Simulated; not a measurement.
**RbBr: the effect of functional**

Crystal: RbBr.

```
CELL_PARAMETERS angstrom
0.00000 3.35704 3.35704
3.35704 0.00000 3.35704
3.35704 3.35704 0.00000
ATOMIC_POSITIONS crystal
Rb 0.00000 0.00000 0.00000
Br 0.50000 0.50000 0.50000
```

The cell isn't the ideal one: volume scaled by 0.94.

Alike in all runs:

```yaml
Program: an electronic-structure code
Task: single point
Potentials_or_basis: all-electron LAPW, scalar-relativistic
Basis_error_allowed: 0.001 eV/atom
k_mesh: 7 × 7 × 7
Occupations: fermi-dirac, width 0.05 eV
Spin: no spin polarisation
```

| functional | cutoff | gap on the mesh (eV) | pressure (GPa) |
| --- | --- | --- | --- |
| LDA | 125 eV (chosen from the basis error) | 4.10 | -0.4 |
| PBEsol | 124 eV (chosen from the basis error) | 4.36 | 0.9 |
| r2SCAN | 125 eV (chosen from the basis error) | ? | ? |

Problem. What does the run with functional r2SCAN give?

Solution. gap on the mesh 5.14 eV; pressure 1.6 GPa.

Runs at the PBE level aren't shown here.

Wall times with 2 atoms in the input: PBEsol single point, 5.3 s; LDA single point, 5.4 s; r2SCAN single point, 6.7 s. They ran on one thread of Arm Neoverse V1. Each time covers all that its run computed. The hosts were shared, and the program was a development build.
